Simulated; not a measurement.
Runs of the program on Zn2SeS. It takes space group R3m (No. 160, trigonal). Conventional cell: a = 3.907 Å, b = 3.907 Å, c = 19.151 Å, α = 90.00°, β = 90.00°, γ = 120.00°. Se (site symmetry 3m) has 4 Zn at 2.42 to 2.45 Å as nearest neighbours. Zn (site symmetry 3m) is surrounded by 3 S at 2.37 Å and 1 Se at 2.45 Å. Zn (site symmetry 3m) is surrounded by 1 S at 2.33 Å and 3 Se at 2.42 Å. S (site symmetry 3m) has 4 Zn at 2.33 to 2.37 Å as nearest neighbours. The cell comes from a database or a generator and needn't be the stable form of this composition.

```csv
level,cutoff (eV),gap on the mesh (eV),pressure (GPa),largest force (eV/Å)
LDA,420,(b),-3.6,0.02
PBEsol,420,1.37,-1.1,0.02
r2SCAN0,500,3.62,0.1,0.02
r2SCAN,500,2.04,0.1,0.02
HSE06,420,(a),1.5,(c)
```

Alike in all rows: task projected density of states; potentials or basis built-in PAW; no spin polarisation; cell as given; k mesh 5 × 5 × 5; smearing fermi-dirac 0.05 eV.

Question: Fill in the values left out.

Answer: (a) 2.63; (b) 1.24; (c) 0.03.

Caveats: odd divisions of the mesh miss points on the zone boundary, where band edges often lie, so the gap on the mesh can be too wide; the PAW data sets come from PBE, with cores solved anew for the run's functional, which leaves a small shift of forces and pressure; the density of states is complete only up to the lowest level of the last band computed; the thresholds are loose for stress (some runs).

A k mesh can miss the band edges, and the runs leave out spin-orbit coupling on Se.

Run times: 5 timed runs behind this (inputs of 4 atoms) needed 5 to 74 s of wall time each (median 10 s), on 2 threads of Intel Xeon 6975P-C (Granite Rapids). Launch command: `dft run input.yaml --threads 2 --pin off --max-ram 5632MiB --backend cpu --events-out ev --progress --plain --runs-dir out`. The hosts were shared with other jobs. The program was a development build.
